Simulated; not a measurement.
Computed with DFT PBE, scalar-relativistic, plane waves, PAW. All cells share a 420 eV cutoff and Γ-centred k meshes spaced at most 0.3 Å⁻¹ (0.19 for metals, 2π included).

These are static lattice energies at zero pressure. Only the structures computed here compete, so a lower one can exist. The k mesh leaves about 4 meV/atom of noise in metals. Spin–orbit coupling is left out. No run is spin-polarised.

5 distinct structures were compared, and only named types are asked about.

(1) Which is lower for ReP₃, the Cu3Au (L1_2) or the Na3As structure, and by how much?

(2) Which is lower for ReP₃, the ReO3 or the Na3As structure, and by how much?

(3) Which is lower for ReP₃, the Cu3Au (L1_2) or the ReO3 structure, and by how much?

Answers

(1) The Na3As structure, by 624 meV/atom. It takes 14.8 Å³/atom against 14.0.

(2) The Na3As structure, by 489 meV/atom. It takes 14.8 Å³/atom against 25.1.

(3) The ReO3 structure, by 136 meV/atom. It takes 25.1 Å³/atom against 14.0.

Timing: 7 of the runs behind this (PBE cell relaxation; inputs of 4 to 16 atoms) needed 19 s to 18 min of wall time each (median 2.1 min), on one thread of various AMD EPYC and Arm Neoverse processors (where recorded). Some hosts were shared with other jobs. The program was a development build.
